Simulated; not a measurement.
# NbAs2: computed properties

Level of theory: DFT PBEsol, scalar-relativistic, plane waves, PAW.

Plane waves to 420 eV, a k mesh through Γ of 12×12×6 on the computed 6-atom cell and Gaussian smearing (0.10 eV); no spin polarisation.

The structure is relaxed at this level of theory with its symmetry kept. Whether it is the stable form of this composition wasn't checked.

```cif
data_structure
_symmetry_space_group_name_H-M 'C2/m'
_symmetry_Int_Tables_number 12
_cell_length_a 9.3330
_cell_length_b 3.3613
_cell_length_c 7.7729
_cell_angle_alpha 90.000
_cell_angle_beta 119.383
_cell_angle_gamma 90.000
_cell_volume 212.48
loop_
_atom_site_label
_atom_site_type_symbol
_atom_site_symmetry_multiplicity
_atom_site_Wyckoff_symbol
_atom_site_fract_x
_atom_site_fract_y
_atom_site_fract_z
_atom_site_occupancy
Nb1 Nb 4 i 0.84317 0.50000 0.30438 1
As1 As 4 i 0.64118 0.00000 0.02828 1
As2 As 4 i 0.09482 0.00000 0.39180 1
```

* Space group: C2/m (No. 12)
* Volume per atom: 17.71 Å³
* Formation energy from the elements' standard states (uncorrected): -0.594 eV/atom
* Kohn–Sham band gap: none (metal)
* Density of states at the Fermi level: 0.40 states/eV per cell
* Löwdin character within 0.5 eV of the Fermi level: Nb 4d 63 %, As 4p 32 %
* Bader charges (e): Nb (2 in the cell) 1.12, As (2 in the cell) -0.41, As (2 in the cell) -0.70

Cost: 1 run of about 3 core-minutes, on Intel Xeon 6975P-C (Granite Rapids) (shared hosts).